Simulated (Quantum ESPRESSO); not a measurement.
Runs of Quantum ESPRESSO 7.5 on Ge2Mo. Symmetry: I4/mmm, No. 139, tetragonal system. The conventional cell has a = 3.320 Å, b = 3.320 Å, c = 8.186 Å, α = 90.00°, β = 90.00°, γ = 90.00°. Mo (site symmetry 4/mmm) is surrounded by 10 Ge at 2.70 to 2.77 Å. Around Ge (site symmetry 4mm) lie 5 Ge at 2.65 to 2.76 Å and 5 Mo at 2.70 to 2.77 Å. The cell comes from a database or a generator and needn't be the stable form of this composition.

```tsv
level	ASE optimiser	rVV10 parameter b	dispersion computed by	gap on the mesh (eV)	pressure (GPa)	relaxed volume (Å³/atom)	largest force (eV/Å)
PBEsol+rVV10	LBFGS	6.3	-	none	0.0	14.53	0.01
PBEsol	BFGS	-	-	none	-0.1	14.80	0.01
PBEsol+D4	LBFGS	-	dftd4 4.3.1 through ASE	none	0.0	(a)	0.01
PBEsol+D3(BJ)	FIRE	-	-	none	0.0	14.42	0.02
PBEsol+D3	LBFGS	-	-	none	0.0	(b)	0.01
```

Alike in all rows: task relaxation of cell and atoms; potentials or basis GBRV 1.5 PBEsol; no spin polarisation; cell relaxed; k mesh 6 × 6 × 6; cutoff (eV) 612; smearing fermi-dirac 0.05 eV; the mesh is coarse, so values aren't converged.

Estimate the missing entries.

(a) 14.56; (b) 14.55.

Caveats: all runs use coarse meshes; pairwise dispersion overbinds metals, which lowers pressure and volume (some runs); rVV10's parameter b was fitted to another functional (some runs).

A k mesh can miss the band edges, and the runs leave out spin-orbit coupling on Ge, Mo.

A gap of «none» marks a metal or a gap under the smearing width.

Timing: 5 timed runs behind this (inputs of 3 atoms) needed 3.3 to 13 min of wall time each (median 4.1 min), on 2 MPI ranks of Arm Neoverse V2. For example: PBEsol cell relaxation, 3.3 min; PBEsol+D3 cell relaxation, 3.4 min; PBEsol+D4 cell relaxation, 4.1 min; PBEsol+D3(BJ) cell relaxation, 13 min. This isn't a like-for-like benchmark. The hosts were shared, so the times are rough.
